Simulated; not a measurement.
# NMR crystallography of BaTiO3 with Al replacing Ba: given against relaxed positions

Start: a supercell of BaTiO3 (cubic perovskite type, Pm-3m) built from a measured structure from the Crystallography Open Database (COD), with all atoms left at the host's positions.

```cif
data_Ba7Ti8AlO24
_symmetry_space_group_name_H-M 'Pm-3m'
_symmetry_Int_Tables_number 221
_cell_length_a 8.0120
_cell_length_b 8.0120
_cell_length_c 8.0120
_cell_angle_alpha 90.000
_cell_angle_beta 90.000
_cell_angle_gamma 90.000
loop_
_atom_site_label
_atom_site_type_symbol
_atom_site_symmetry_multiplicity
_atom_site_Wyckoff_symbol
_atom_site_fract_x
_atom_site_fract_y
_atom_site_fract_z
Al Al 1 a 0.0000 0.0000 0.0000
Ba2 Ba 3 d 0.0000 0.0000 0.5000
Ba4 Ba 3 c 0.0000 0.5000 0.5000
Ba8 Ba 1 b 0.5000 0.5000 0.5000
Ti Ti 8 g 0.7500 0.7500 0.7500
O17 O 12 i 0.0000 0.7500 0.7500
O21 O 12 j 0.5000 0.7500 0.7500
```

One atom of each set is listed.

The numbers come from a DFT calculation (PBE, plane waves and PAW, scalar-relativistic, 420 eV cutoff, Γ-centred 3×3×3 k-points, Fermi–Dirac smearing 0.01 eV, cell charge +1).

The largest force at the start is 0.63 eV/Å. Relaxing the ions at fixed cell moves them by 0.102 Å at most (atom 20, O) and 0.060 Å rms.

```
site  moved (Å)          first shell before           first shell after  V_zz before (10²¹ V/m²)  η before
  Al      0.000              12 O at 2.83 Å              12 O at 2.73 Å                     0.00         –
 Ba2      0.000              12 O at 2.83 Å         12 O at 2.80–2.83 Å                    -0.97      0.00
 Ba4      0.000              12 O at 2.83 Å         12 O at 2.83–2.93 Å                    -1.99      0.00
  Ti      0.032               6 O at 2.00 Å          6 O at 1.99–2.02 Å                     0.25      0.00
 O17      0.102  2 Ti at 2.00 Å, angle 180°  2 Ti at 1.99 Å, angle 176°                    -3.10      0.27
 O21      0.030  2 Ti at 2.00 Å, angle 180°  2 Ti at 2.02 Å, angle 180°                     2.53      0.24
```

(1) How do the gradients change?

Answers

(1) 

| site | V_zz after | η after | change of V_zz |
| --- | --- | --- | --- |
| Al | 0.00 | – | 0.00 |
| Ba2 | -2.19 | 0.00 | -1.22 |
| Ba4 | -4.20 | 0.00 | -2.21 |
| Ti | -0.50 | 0.00 | -0.75 |
| O17 | -2.93 | 0.10 | +0.17 |
| O21 | 2.47 | 0.09 | -0.06 |

The largest change of V_zz is on Ba4, from -1.99 to -4.20. In per cent, |V_zz| changes by +111 to +127 on Ba, -5 to -2 on O (all sites that start above 0.5). Where |V_zz| stays above 0.1, η moves most on O17, from 0.27 to 0.10. V_zz changes sign on Ti (same axis). Other sites without a gradient aren't listed. The host's own positions weren't relaxed first, so part of the change far from the defect can be the host's relaxation.

The defect repeats with the cell of 40 atoms, so it feels its images: sites between two images don't show the values beside a lone defect, and zeros or small values of η there can come from the images' arrangement. O carries a gradient in the pure host already, so the values there aren't the defect's effect alone. This high-symmetry form of BaTiO3 is unstable when cold, to polar off-centring of Ti. The symmetry of the cell holds that distortion back, wholly or in part, and it would change the field gradients, the more the larger the distortion. A uniform background compensates the cell's charge. Without spin–orbit coupling (the program notes it for Ba) the gradients can shift by some per cent, and by up to a factor of two, as the program warns.
Before: With a gap of 0.4 eV on this mesh, small gradients can still move by 0.1 × 10²¹ V/m² or more as the k-mesh gets denser. The neighbours have not yet relaxed around the defect (largest force 0.63 eV/Å), so a real crystal will differ.
After: The relaxation keeps the site symmetry m-3m of the start, so the impurity can't leave its site; a start off the site could end lower. With a gap of 0.9 eV on this mesh, small gradients can still move by 0.1 × 10²¹ V/m² or more as the k-mesh gets denser.

Cost: of two timed runs behind this (inputs of 40 atoms), the shorter needed 50 s of wall time and the longer 2.2 min, on one thread of Arm Neoverse V2. Launch command: `dft run input.yaml --threads 1 --pin off --max-ram 3072MiB --backend cpu --events-out ev --progress --plain --runs-dir out`. The machines were shared, so the times are rough. The program was a development build.
